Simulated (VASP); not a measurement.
A run of VASP 6.6.1 is set up as follows.

Contents of INCAR:

```
  PREC = Accurate
  ENCUT = 520
  EDIFF = 1E-7
  ISMEAR = 0
  SIGMA = 0.1
  LREAL = F
  LASPH = T
  NELM = 80
  ALGO = Fast
  ISIF = 2
  LWAVE = F
  LCHARG = F
  LDIPOL = T
  IDIPOL = 3
  DIPOL = 0.5 0.5 0.418
  GGA = PE
  IVDW = 12
  NBANDS = 46
```

KPOINTS

```
Automatic mesh
0
Gamma
  9 9 1
```

POSCAR

```
YCl
1.0
    3.6876373172      0.0000000000      0.0000000000
   -1.8438186586      3.1935875966      0.0000000000
    0.0000000000      0.0000000000     30.2242210662
Cl Y
4 4
Direct
    0.0000000000      0.0000000000      0.1488872117
    0.0000000000      0.0000000000      0.3593843001
    0.0000000000      0.3333333333      0.4771706275
    0.0000000000      0.3333333333      0.6876677159
    0.3333333333      0.6666666667      0.2073531718
    0.6666666667      0.3333333333      0.3009183400
    0.3333333333      1.0000000000      0.5356365877
    0.6666666667      0.6666666667      0.6292017558
```

Potentials or basis: VASP PAW PBE potentials, release 64 (Cl, Y_sv).

Command:

```bash
$ cat potpaw_PBE.64/Cl/POTCAR potpaw_PBE.64/Y_sv/POTCAR > POTCAR
$ mpirun -np 1 vasp_std > vasp.out
```

Estimate the largest force.

0.025 eV/Å.

What does it give for the dispersion energy per atom?

-0.232 eV.

What does it give for the band gap on the k mesh?

None (metal or under the smearing width).

Forces on the atoms (eV/Å):
```
Cl   0.000  0.000 -0.001
Cl   0.007 -0.010  0.019
Cl  -0.007  0.010 -0.019
Cl   0.000  0.000  0.001
Y    0.000  0.000  0.010
Y   -0.001  0.000  0.025
Y    0.001  0.000 -0.025
Y    0.000  0.000 -0.010
```

Time and hardware: the PBE+D3(BJ) single point behind this (8 atoms in its input) took 19 min of wall time on one MPI rank of Intel Xeon 6975P-C (Granite Rapids). The host was shared with other jobs.
